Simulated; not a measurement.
All numbers below come from an electronic-structure code, DFT PBE, scalar-relativistic, plane waves, PAW. All cells share a 420 eV cutoff and Γ-centred k meshes spaced at most about 0.3 Å⁻¹ (about 0.25 or finer for metals, 2π included). No spin polarisation.

Temperature and zero-point effects are left out.

Two relaxed structures of In4Te3:

A.

```cif
data_structure
_symmetry_space_group_name_H-M 'P-3m1'
_symmetry_Int_Tables_number 164
_cell_length_a 4.5992
_cell_length_b 4.5992
_cell_length_c 13.7173
_cell_angle_alpha 90.000
_cell_angle_beta 90.000
_cell_angle_gamma 120.000
_cell_volume 251.28
loop_
_atom_site_label
_atom_site_type_symbol
_atom_site_symmetry_multiplicity
_atom_site_Wyckoff_symbol
_atom_site_fract_x
_atom_site_fract_y
_atom_site_fract_z
_atom_site_occupancy
In1 In 2 c 0.00000 0.00000 0.39554 1
In2 In 2 d 0.33333 0.66667 0.12657 1
Te1 Te 2 d 0.33333 0.66667 0.69845 1
Te2 Te 1 a 0.00000 0.00000 0.00000 1
```

B.

```cif
data_structure
_symmetry_space_group_name_H-M 'Pnnm'
_symmetry_Int_Tables_number 58
_cell_length_a 13.0356
_cell_length_b 16.1080
_cell_length_c 4.5129
_cell_angle_alpha 90.000
_cell_angle_beta 90.000
_cell_angle_gamma 90.000
_cell_volume 947.62
loop_
_atom_site_label
_atom_site_type_symbol
_atom_site_symmetry_multiplicity
_atom_site_Wyckoff_symbol
_atom_site_fract_x
_atom_site_fract_y
_atom_site_fract_z
_atom_site_occupancy
In1 In 4 g 0.65713 0.28486 0.00000 1
In2 In 4 g 0.47477 0.18504 0.00000 1
In3 In 4 g 0.60838 0.57122 0.00000 1
In4 In 4 g 0.35338 0.03865 0.00000 1
Te1 Te 4 g 0.35399 0.92658 0.50000 1
Te2 Te 4 g 0.86454 0.22407 0.00000 1
Te3 Te 4 g 0.14007 0.09769 0.00000 1
```

Question: Which form is favoured at zero pressure, and by what margin per atom?

Answer: B is lower, by 23 meV/atom. A has space group P-3m1 (No. 164), 35.9 Å³/atom and no gap on its mesh; B has space group Pnnm (No. 58), 33.8 Å³/atom and a gap of 0.15 eV. Counting Te atoms around In (those within 1.25 times the shortest such distance or 1.15 times the sum of covalent radii, 1.27 where that leaves under three; a plus sign parts nearer from farther groups; a slash parts the counts of unlike sites), A has In 3/3+3 and B has In 3/2+2/5+2. The denser one is the lower, and pressure would at first widen the difference. Origin: A, invented; B, reached from a Materials Project cell.

The k mesh leaves some 4 meV/atom of noise in the energy of each metallic cell. Spin–orbit coupling, which can matter for Te, is left out. Kohn–Sham gaps at this level usually fall short of measured ones. The missing spin–orbit coupling can work the other way here. Cells relaxed within their symmetry can be saddle points.
